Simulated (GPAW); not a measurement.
# KRuN (P1) in GPAW: single point with PBE

Aim: the single point of KRuN with PBE.

Everything below comes from runs of GPAW 26.7.0. Logs are shortened: lines on timing, memory, paths and dates and some standing lists are left out, and cuts for length are marked. The log counts tension as positive stress, the text compression.

## (1) The cell of the first run

The typed cell holds 3 atoms: a = 3.283 Å, b = 3.283 Å, c = 5.914 Å, α = 106.07°, β = 106.07°, γ = 60.16°.

The cell comes from a database or a generator and needn't be the stable form of this composition.

## (2) Single point, PBE (atoms moved at random, drawn with an rms of 0.05 Å)

Contents of run.py:

```python
from ase.dft.bandgap import bandgap
from ase.io import read, write
from ase.units import GPa
from gpaw import GPAW, PW

atoms = read('KRuN.xyz')

calc = GPAW(mode=PW(800),
            xc='PBE',
            kpts={'size': (9, 9, 5), 'gamma': True},
            occupations={'name': 'fermi-dirac', 'width': 0.05},
            nbands=28,
            convergence={'density': 1e-05, 'energy': 1e-05},
            maxiter=150,
            txt='gpaw.txt')
atoms.calc = calc
energy = atoms.get_potential_energy()
forces = atoms.get_forces()
stress = atoms.get_stress()
calc.write('gs.gpw')
write('result.traj', atoms)
print(f'Energy: {energy:.6f} eV')
print('Forces (eV/A):')
print(forces.round(4))
print('Stress (GPa):', (stress / GPa).round(3))
print('Fermi level:', round(calc.get_fermi_level(), 4), 'eV')
print(f'Gap: {bandgap(calc)[0]:.4f} eV, direct: {bandgap(calc, direct=True)[0]:.4f} eV')
```

Contents of KRuN.xyz:

```xyz
3
Lattice="2.8411024619 -1.6455321026 0.0000000000 2.8411024619 1.6455321026 0.0000000000 -1.8915224924 0.0000000000 5.6028914484" Properties=species:S:1:pos:R:3 pbc="T T T"
Ru     1.3559806966      0.0047835618      3.0329179786
K      5.1353924405      0.0283920109      0.3612408232
N      3.2967389018     -0.0097876249      2.6789609142
```

Potentials or basis: GPAW PAW data sets (gpaw-data 1.2.1), pw.

On the command line:

```
OMP_NUM_THREADS=1 python run.py
```

gpaw.txt:

```text
__  _  _
 | _ |_)|_||  |
 |__||  | ||/\| - 26.7.0

Input parameters:
  mode=PW(ecut=800.0),
  convergence={'density': 1e-05, 'energy': 1e-05},
  kpts=MonkhorstPack(size=(9, 9, 5), gamma=True),
  maxiter=150,
  nbands=28,
  occupations=Occupations(name='fermi-dirac', width=0.05),
  xc=XC(name='PBE')

Diagonalizing LCAO Hamiltonian
Converting LCAO to pw mode

       Ru
            N

                K

Atoms  # Å, Bohr magnetons
|   | symbol |        x |         y |        z |    initial magnetic moments |
|---|--------|----------|-----------|----------|-----------------------------|
| 0 |     Ru | 1.355981 |  0.004784 | 3.032918 | ( 0.0000,  0.0000,  0.0000) |
| 1 |      K | 5.135392 |  0.028392 | 0.361241 | ( 0.0000,  0.0000,  0.0000) |
| 2 |      N | 3.296739 | -0.009788 | 2.678961 | ( 0.0000,  0.0000,  0.0000) |

Unit cell  # Å
| periodic |         x |         y |        z |  lengths |     angles |
|----------|-----------|-----------|----------|----------|------------|
|      yes |  2.841102 | -1.645532 | 0.000000 | 3.283236 | 106.068583 |
|      yes |  2.841102 |  1.645532 | 0.000000 | 3.283236 | 106.068583 |
|      yes | -1.891522 |  0.000000 | 5.602891 | 5.913565 |  60.157805 |

Number of symmetries: 1
Symmetry operations  # r_c * U_cc + t_c -> r_c
|   | kind |            matrix            |
|---|------|------------------------------|
| 0 |  E   |  1, 0, 0,  0, 1, 0,  0, 0, 1 |

BZ-sampling:
  Number of BZ points: 405
  Number of IBZ points: 203

  Monkhorst-Pack size: [9, 9, 5]
  Monkhorst-Pack shift: [0, 0, 0]

K-points  # in reciprocal-cell coordinates
|     |                                coordinates |     weight |
|-----|--------------------------------------------|------------|
|   0 | (  0.00000000,   0.00000000,   0.00000000) | 0.00246914 |
|   1 | (  0.00000000,   0.00000000,   0.20000000) | 0.00493827 |
|   2 | (  0.00000000,   0.00000000,   0.40000000) | 0.00493827 |
|   3 | (  0.00000000,   0.11111111,  -0.40000000) | 0.00493827 |
|   4 | (  0.00000000,   0.11111111,  -0.20000000) | 0.00493827 |
|   5 | (  0.00000000,   0.11111111,   0.00000000) | 0.00493827 |
|   6 | (  0.00000000,   0.11111111,   0.20000000) | 0.00493827 |
|   7 | (  0.00000000,   0.11111111,   0.40000000) | 0.00493827 |
|   8 | (  0.00000000,   0.22222222,  -0.40000000) | 0.00493827 |
|   9 | (  0.00000000,   0.22222222,  -0.20000000) | 0.00493827 |
| ... |                                            |            |
| 202 | (  0.44444444,   0.44444444,   0.40000000) | 0.00493827 |

Plane wave coefficients: 2720
Cutoff: 800.0 eV

Spin-components: 1 (collinear spins)
Bands:           28
Projectors:      16
Spin-degeneracy: 2
Datatype:        complex128

Parallelization:
  kpt:    1
  domain: 1
  band:   1

Density:
  Valence electrons: 30.0
  Components: 1
  Grid points: [24 24 40]
  Charge: 0.0  # |e|

Potential:
  Grid points: [24 24 40]

species:
  Ru:
    name:    Ruthenium
    Z:       44.0
    valence: 16
    core:    28
    charge:  0.0  # [|e|]
    compensation charges:
      type: gauss
      rc: 0.39  # [Å]
      lmax: 2
    cutoffs:
      filter: 2.16  # [Å]
      core: 1.30  # [Å]
    projectors
    | kind |    occ | energy [eV] | rcut [Å] |
    |------|--------|-------------|----------|
    |   4s |  2.000 |     -76.316 |    1.281 |
    |   5s |  1.000 |      -4.236 |    1.281 |
    |   4p |  6.000 |     -46.423 |    1.286 |
    |   5p |  0.000 |      -0.913 |    1.286 |
    |   4d |  7.000 |      -5.203 |    1.254 |
    |    d |        |      22.008 |    1.254 |

    Using partial waves for Ru as LCAO basis

  K:
    name:    Potassium
    Z:       19.0
    valence: 9
    core:    10
    charge:  0.0  # [|e|]
    compensation charges:
      type: gauss
      rc: 0.35  # [Å]
      lmax: 2
    cutoffs:
      filter: 1.91  # [Å]
      core: 1.27  # [Å]
    projectors
    | kind |    occ | energy [eV] | rcut [Å] |
    |------|--------|-------------|----------|
    |   3s |  2.000 |     -35.338 |    1.122 |
    |   4s |  1.000 |      -2.319 |    1.122 |
    |   3p |  6.000 |     -18.813 |    1.106 |
    |    p |        |       8.398 |    1.106 |
    |    d |        |       0.000 |    0.937 |

    Using partial waves for K as LCAO basis

  N:
    name:    Nitrogen
    Z:       7.0
    valence: 5
    core:    2
    charge:  0.0  # [|e|]
    compensation charges:
      type: gauss
      rc: 0.18  # [Å]
      lmax: 2
    cutoffs:
      filter: 1.11  # [Å]
      core: 0.96  # [Å]
    projectors
    | kind |    occ | energy [eV] | rcut [Å] |
    |------|--------|-------------|----------|
    |   2s |  2.000 |     -18.583 |    0.603 |
    |   2p |  3.000 |      -7.089 |    0.529 |
    |    s |        |       8.629 |    0.603 |
    |    p |        |      20.123 |    0.529 |
    |    d |        |       0.000 |    0.577 |

    Using partial waves for N as LCAO basis

Reference energy: -141109.099706  # eV

eigensolver:
  PPCG
  Converge bands: occupied
  niter=2

density mixing:
  MSR1-Mixer
  Pratt-step length: 0.05
  Maximum mixing coefficient: 0.75
  Old densities: 10
  SVD Regularization: 0.005
  Good broyden scale: 1.0
  Trust region scale: 1.0
  Backstep threshold: 4.0
  History deletion threshold: 6.0
  Fourier metric: weight=20.0, sigma=0.015

occupation numbers:
  Fermi-Dirac:
    width: 0.0500  # eV

poisson solver:
  ecut: 6400.0  # eV

xc functional:
  name: PBE with 2 nearest neighbor stencil

convergence criteria:
- Maximum integral of absolute [dens]ity change: 1e-05 electrons / valence electron
- Maximum [total energy] change in last 3 cyles: 1e-05 eV / valence electron
- Maximum integral of absolute [eigenst]ate change: 4e-08 eV^2 / valence electron
maximum number of iterations: 150

SCF iterations
|iter     | |      energy | eigst |  dens |
|---------|-|-------------|-------|-------|
|iter:   1| |  -20.850994 | +0.24 |       |
|iter:   2| |  -20.048702 | -1.71 | -1.03 |
|iter:   3| |  -18.615608 | -1.36 | -1.10 |
|iter:   4| |  -18.563772 | -2.70 | -1.57 |
|iter:   5| |  -18.549056 | -2.77 | -1.76 |
|iter:   6| |  -18.547597 | -3.93 | -2.29 |
|iter:   7| |  -18.547755 | -4.71 | -2.58 |
|iter:   8| |  -18.547784c| -5.48 | -3.11 |
|iter:   9| |  -18.547791c| -6.58 | -3.67 |
|iter:  10| |  -18.547791c| -7.92c| -4.30 |
|iter:  11| |  -18.547791c| -7.95c| -4.93 |
|iter:  12| |  -18.547791c| -8.75c| -5.66c|

Converged in 12 steps
Energy contributions relative to reference atoms: (reference = -141109.099706)

Energy contributions:
  Kinetic:           4.268349
  Coulomb:          -6.111166
  Zero:             -0.925830
  External:          0.000000
  Xc:              -15.779065
  Entropy:          -0.000158
  Spinorbit:         0.000000
  ----------------------------
  Free energy:     -18.547871
  Extrapolated:    -18.547791

dipole moment: (18.425916, 0.375708, -10.832597)  # |e|*Ang

Fermi level: 7.557
Eigenvalues  # (at kpt = [0.000, 0.000, 0.000])
| band index |      eig [eV] | occ [0-2] |
|------------|---------------|-----------|
|          0 |       -65.531 |     2.000 |
|        ... |               |           |
|          7 |        -7.347 |     2.000 |
|          8 |        -7.342 |     2.000 |
|          9 |         0.524 |     2.000 |
|         10 |         0.548 |     2.000 |
|         11 |         2.649 |     2.000 |
|         12 |         4.999 |     2.000 |
[... 8 lines left out ...]
|         21 |        13.223 |     0.000 |
|         22 |        15.620 |     0.000 |
|        ... |               |           |
|         27 |        22.073 |     0.000 |

Gap: 0.605 eV
Transition (v -> c):
  (s=0, k=58, n=14, [0.11, 0.33, -0.40]) -> (s=0, k=120, n=15, [0.33, -0.33, 0.00])
Direct/indirect transitions are different
Direct gap: 1.154 eV
Transition at: (s=0, k=111, n=14, [0.22, 0.44, 0.20])

Forces  # eV/Ang
|        x |        y |        z |
|----------|----------|----------|
|  0.61678 | -0.24230 |  0.79879 |  # Ru   0
|  0.02349 | -0.02565 | -0.12909 |  # K    1
| -0.64027 |  0.26784 | -0.67009 |  # N    2

Stress tensor  # eV/Ang^3
|         x |         y |         z |
|-----------|-----------|-----------|
|  0.005688 |  0.003916 | -0.003369 |
|  0.003916 | -0.013163 |  0.001128 |
| -0.003369 |  0.001128 | -0.001684 |

# Writing to gs.gpw (mode='')
```

Wall time 3.2 min (1 thread of INTEL XEON PLATINUM 8581C at 2.10GHz (Emerald Rapids), shared host); peak memory 0.55 GiB.

Results:

* Free energy: -18.5479 eV
* Pressure: 0.5 GPa
* Largest force: 1.038 eV/Å
* Band gap on the k mesh: 0.61 eV, indirect (least direct gap 1.15 eV)

Forces in eV/Å, atoms in the order of the input:
```
Ru   0.617 -0.242  0.799
K    0.023 -0.026 -0.129
N   -0.640  0.268 -0.670
```

Stress tensor (GPa, compression positive):
```
-0.91 -0.63  0.54
-0.63  2.11 -0.18
 0.54 -0.18  0.27
```

Caveat: an odd mesh through Γ misses points on the zone boundary, where band edges often lie.
